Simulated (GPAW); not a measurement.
PtSn2: changing the functional

```cif
data_structure
_symmetry_space_group_name_H-M 'P 1'
_symmetry_Int_Tables_number 1
_cell_length_a 4.5432
_cell_length_b 4.5432
_cell_length_c 4.5432
_cell_angle_alpha 60.000
_cell_angle_beta 60.000
_cell_angle_gamma 60.000
_cell_volume 66.31
loop_
_atom_site_label
_atom_site_type_symbol
_atom_site_fract_x
_atom_site_fract_y
_atom_site_fract_z
_atom_site_occupancy
Pt1 Pt 0.00000 0.00000 0.00000 1
Sn1 Sn 0.75000 0.75000 0.75000 1
Sn2 Sn 0.25000 0.25000 0.25000 1
```

Kept alike: task single point; k mesh 7 × 7 × 7; occupations fermi-dirac, width 0.05 eV; no spin polarisation. Program: GPAW, potentials by row: the program's PAW data sets (release 1.2.1) made for this functional (LDA); GPAW PAW data sets (gpaw-data 1.2.1) (SCAN on files made for PBE, r2SCAN on files made for PBE), cutoff 600 eV. The mesh is that of the run's cell of 3 atoms. No spin-orbit coupling.

| functional | pressure (GPa) |
| --- | --- |
| LDA | -1.39 |
| SCAN | -0.41 |
| r2SCAN | 3.43 |

Pressure is positive in compression; the values hold the error of the finite cutoff, so their zero can differ a little from the energy's minimum. For a metal such a mesh leaves the last digits unconverged.

Q: What does the functional change here?

A: The pressure runs from -1.39 (LDA) to 3.43 GPa (r2SCAN). A positive pressure means that the functional's own cell is larger than the one given, a negative one that it is smaller.

Wall time of the runs with 3 atoms in the input: LDA single point, 20 s; r2SCAN single point, 65 s; SCAN single point, 70 s. They ran on one thread of AMD EPYC 9R45 (Zen 5). This isn't a like-for-like benchmark. The hosts were shared with other jobs, which can slow a run.
